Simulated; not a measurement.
Crystal: CaCl2 (Hydrophilite).

```xyz
6
Lattice="6.2400 0.0000 0.0000 0.0000 6.4300 0.0000 0.0000 0.0000 4.2000" Properties=species:S:1:pos:R:3 pbc="T T T"
Ca    3.1200    3.2150    2.1000
Ca    0.0000    0.0000    0.0000
Cl    1.4040    5.3047    2.1000
Cl    4.8360    1.1252    2.1000
Cl    4.5240    4.3403    0.0000
Cl    1.7160    2.0897    0.0000
```

| Item | Value |
| --- | --- |
| Program | unnamed code |
| Task | single point |
| Functional | PBE |
| Potentials or basis | built-in PAW |
| Cutoff | 420 eV (not typed: the program's choice for these potentials) |
| k mesh | 5 × 4 × 6 |
| Occupations | fermi-dirac, width 0.05 eV |
| Spin | no spin polarisation |

On this cell: pressure 0.8 GPa; largest force 0.168 eV/Å; band gap on the k mesh 5.40 eV, direct.

The same run follows on a disturbed copy (atoms moved at random, drawn with an rms of 0.05 Å):

```
Ca Cl
1.0
     6.24000    0.00000    0.00000
     0.00000    6.43000    0.00000
     0.00000    0.00000    4.20000
Ca Cl
2 4
Direct
  0.48963 0.50072 0.50272
  0.00363 0.00613 0.99132
  0.22499 0.81774 0.49960
  0.77033 0.17448 0.49852
  0.73272 0.67331 0.00439
  0.27552 0.33115 0.00951
```

Task: What changes?

Result: The energy moves by +7.9 meV/atom; pressure 0.8 GPa; largest force 0.548 eV/Å; band gap on the k mesh 5.30 eV, direct.

Forces in eV/Å, atoms in the order of the input:
```
Ca   0.541  0.007  0.084
Ca  -0.193 -0.166  0.107
Cl  -0.290  0.445 -0.039
Cl   0.175 -0.131 -0.031
Cl  -0.211 -0.129 -0.021
Cl  -0.021 -0.026 -0.100
```

Stress tensor (GPa, compression positive):
```
 0.92 -0.18  0.09
-0.18  1.42  0.08
 0.09  0.08  0.20
```

Caveats: odd divisions of the mesh miss points on the zone boundary, where band edges often lie, so the gap on the mesh can be too wide.

A k mesh can miss the band edges.

Of two timed runs behind this (PBE single point; inputs of 6 atoms), the shorter needed 13 s of wall time and the longer 38 s, on 2 threads of Arm Neoverse N1. Launch command: `dft run input.yaml --threads 2 --pin off --max-ram 5120MiB --backend cpu --events-out ev --progress --plain --runs-dir out`. The hosts were shared, and the program was a development build.
